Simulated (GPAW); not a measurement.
TaSe2:

```
Ta Se
1.0
     3.50985    0.00000    0.00000
    -1.75492    3.03962    0.00000
     0.00000    0.00000    6.59960
Ta Se
1 2
Direct
  0.00000 0.00000 0.00000
  0.33333 0.66667 0.24661
  0.66667 0.33333 0.75339
```

The cell is a database's computed one.

Base run:

| Quantity | Value |
| --- | --- |
| Program | GPAW 26.7.0 |
| Functional | r2SCAN |
| Potentials or basis | GPAW PAW data sets (gpaw-data 1.2.1) |
| Cutoff | 600 eV |
| Basis | pw |
| k mesh | 9 × 9 × 4 |
| Occupations | fermi-dirac, width 0.05 eV |
| Spin | no spin polarisation |

Its results: pressure 0.0 GPa; largest force 0.028 eV/Å.

**Question.** The run is repeated on the same cell with these changes: functional from r2SCAN to PBE; occupations from fermi-dirac, width 0.05 eV to gaussian, width 0.012 eV. What comes out?

**Answer.** Pressure 1.4 GPa; largest force 0.337 eV/Å.

Caveats: the PAW data sets were made with another functional, which shifts forces and pressure a little (some runs); this functional lacks dispersion, which binds the layers, so the pressure and a relaxed spacing across them are unreliable (some runs).

Wall times with 3 atoms in the input: PBE single point, 40 s; r2SCAN band structure, 3.7 min. They ran on one thread of Arm Neoverse V1. Each time covers all that its run computed. The hosts were shared, so the times are rough.
